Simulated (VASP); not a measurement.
The system is GaAgS2.

```
Ag Ga S
1.0
    -2.87700    2.87700    5.14750
     2.87700   -2.87700    5.14750
     2.87700    2.87700   -5.14750
Ag Ga S
2 2 4
Direct
  0.75000 0.25000 0.50000
  0.00000 0.00000 0.00000
  0.25000 0.75000 0.50000
  0.50000 0.50000 0.00000
  0.17900 0.62500 0.05400
  0.87500 0.82100 0.44600
  0.57100 0.12500 0.94600
  0.37500 0.42900 0.55400
```

| Property | Result |
| --- | --- |
| Program | VASP 6.6.1 |
| Task | relaxation of cell and atoms |
| Functional | PBEsol |
| Dispersion | rVV10 |
| Potentials or basis | VASP PAW PBE potentials, release 64 (Ag, Ga_d, S) |
| Cutoff | 600 eV |
| k mesh | 5 × 5 × 5 |
| Occupations | fermi-dirac, width 0.05 eV |
| Spin | no spin polarisation |

At the start: pressure -0.1 GPa; volume 21.30 Å³/atom.

**Question.** Where does the relaxation end?

**Answer.** Over 12 steps the energy falls by 37.9 meV/atom and the volume is 20.79 Å³/atom (-2.4 %); space group I-42d (No. 122, to 0.05 Å).

Step by step:
```
step  energy change (eV)  largest force (eV/Å)  pressure (GPa)  volume (Å³)
   1              0.0000                1.1173           -0.13       170.43
   2             -0.1910                0.6300           -0.83       169.99
   3             -0.2826                0.0474           -1.40       169.39
   4             -0.2883                0.0746            1.20       163.59
   5             -0.2978                0.0602            0.03       166.11
   6             -0.2978                0.0596           -0.03       166.17
   7             -0.3000                0.0194            0.00       166.21
   8             -0.3014                0.0331            0.04       166.26
   9             -0.3015                0.0539            0.07       166.28
  10             -0.3026                0.0311           -0.09       166.62
  11             -0.3029                0.0188           -0.20       166.82
  12             -0.3033                0.0038            0.05       166.31
```

Final structure:
```xyz
8
Lattice="-2.8207 2.8207 5.2257 2.8207 -2.8207 5.2257 2.8207 2.8207 -5.2257" Properties=species:S:1:pos:R:3 pbc="T T T"
Ag    0.0000    2.8207    2.6128
Ag    0.0000    0.0000    0.0000
Ga    2.8207    0.0000    2.6128
Ga    0.0000    0.0000    5.2257
S     1.4104   -1.2316    3.9193
S     1.2316    1.4104    6.5321
S     1.4104    4.0524   -1.3064
S     1.5891    1.4104    1.3064
```

Caveat: the PAW data sets were made with another functional, which shifts forces and pressure a little.

Timing: the VASP run behind this (8 atoms in its input) needed 43 min of wall time on one MPI rank of Intel Xeon Platinum 8559C (Emerald Rapids). Launch command: `mpirun -np 1 vasp_std > vasp.out`. The host was shared with other jobs, which can slow a run.
